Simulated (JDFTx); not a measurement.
A run of JDFTx 1.7.0 (patched build):

The input In2Au.in:

```
lattice \
    0.0000000000     6.1434996312     6.1434996312 \
    6.1434996312     0.0000000000     6.1434996312 \
    6.1434996312     6.1434996312     0.0000000000
coords-type Lattice
ion Au     0.0038910000     0.0009070000     0.0052310000 1
ion In     0.7458640000     0.7669230000     0.7428080000 1
ion In     0.2472910000     0.2496020000     0.2384350000 1

ion-species pseudo/Au.upf
ion-species pseudo/In.upf
elec-cutoff 38 304
elec-ex-corr gga-PBEsol
kpoint-folding 7 7 7
elec-smearing Fermi 0.0018374661
elec-n-bands 30
electronic-SCF nIterations 100 energyDiffThreshold 1e-09
electronic-minimize nIterations 30 energyDiffThreshold 1e-7
converge-empty-states yes
forces-output-coords Cartesian

dump-name run.$VAR
dump End Ecomponents EigStats BandEigs Kpoints Forces Stress ElecDensity Dtot KEdensity
```

Potentials or basis: PseudoDojo-SR-PBEsol-0.4.1-standard with smoothed tails.

Run with:

```sh
$ jdftx -c 1 -i In2Au.in -o In2Au.out
```

Hardware: 1 thread of Arm Neoverse V2, on a shared host.

How long does it take, and how much memory?

It took 30 min on 1 thread of Arm Neoverse V2, on a shared host, peak memory 1.3 GiB. Counts: scf iterations 19, bands 30, k points 172, plane waves 5187.
